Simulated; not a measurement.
SiO2: strain energy, fitted

SiO2, C222_1, a = 4.992 Å, b = 8.839 Å, c = 8.324 Å. This isn't the usual stable structure of the compound. The program: PBEsol, PAW, 420 eV, Γ-centred 6×4×6 mesh on 12 atoms, Gaussian smearing 0.02 eV; no spin polarisation. Series: biaxial strain in the a-b plane, c and atoms relaxed; x is the strain in per cent. The axes a, b, c are those of the computed cell (4.992, 8.324, 5.075 Å), along [-1 0 0], [0 0 -1], [1 -1 0] of the cell named above. y is the free energy over the unstrained cell, V0 = 15.302 Å³/atom.

```tsv
x (%)	y (meV/atom)
-2.0	1.22
-1.0	?
0.0	0.00
1.0	0.30
2.0	1.20
```

Task: Fit y = c2 x² + c3 x³ to the other rows, turn c2 into a modulus, and predict the missing energy.

Result: Least squares on the rows shown. y = 0.3025 x² − 0.001259 x³. In eV per unit strain² c2 is 3.025; M is the biaxial modulus (E = M V0 ε²): 3.025 × 160.2 / (15.302) = 32 GPa. Energies this small carry numerical noise of a few hundredths of a meV. At x = -1.0 the fit asked for gives 0.30 meV/atom. The run gave 0.28 meV/atom, so the fit is 0.02 meV/atom too high, a small miss on the scale of the series.

Timing: 10 of the runs behind this (inputs of 12 atoms) took 15 s to 3.1 min of wall time each (median 76 s), on 2 threads of AMD EPYC 7B13 (Zen 3). The hosts were shared with other jobs. The program was a development build.
